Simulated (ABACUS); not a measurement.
# NbC (Niobocarbide) under changes of volume

One of the cells (11.158 Å³/atom); the others are scaled copies at fixed shape and fractional positions:

```xyz
2
Lattice="0.0000 2.2346 2.2346 2.2346 0.0000 2.2346 2.2346 2.2346 0.0000" Properties=species:S:1:pos:R:3 pbc="T T T"
Nb    0.0000    0.0000    0.0000
C     2.2346    2.2346    2.2346
```

| Property | Result |
| --- | --- |
| Program | ABACUS 3.10.1 |
| Functional | PBE |
| Potentials or basis | PseudoDojo NC SR 0.4.1 PBE standard |
| Cutoff | 1361 eV |
| Density cutoff | 5442 eV |
| Basis | DZP LCAO (the cutoffs set its grid) |
| k mesh | 10 × 10 × 10 |
| Occupations | fermi-dirac, width 0.05 eV |
| Spin | no spin polarisation |

```tsv
volume (Å³/atom)	energy over the lowest point (meV/atom)	pressure (GPa)
10.488	63.79	26.7
10.711	32.47	18.4
10.934	12.11	11.0
11.158	1.61	4.2
11.381	0.00	-1.8
11.604	6.40	-7.3
11.827	?	?
```

Task: What does the run at 11.827 Å³/atom give?

Result: Energy over the lowest point 20.06 meV/atom; pressure -12.2 GPa.

Worked out: A Birch-Murnaghan fit of order 3 (a polynomial in V^(-2/3)) to the other rows has its minimum at 11.31 Å³/atom with B0 = V·E''(V) = 300 GPa and B' = 4.3. It gives 19.96 meV/atom at 11.827 Å³/atom, against the run's 20.06, and -dE/dV = -12.2 GPa, against -12.2.

Energies are extrapolated to zero smearing.

Caveats: the atomic orbitals were generated for these runs and aren't a published set; the basis of atomic orbitals isn't converged, which shifts pressures, moduli and gaps.

Time and hardware: 7 timed runs behind this (PBE equation of state; inputs of 2 atoms) needed 5.1 to 5.9 s of wall time each (median 5.4 s), on 4 MPI ranks of AMD EPYC 7B13 (Zen 3). Launch command: `OMP_NUM_THREADS=1 mpirun -np 4 abacus > log`. The hosts were shared, so the times are rough.
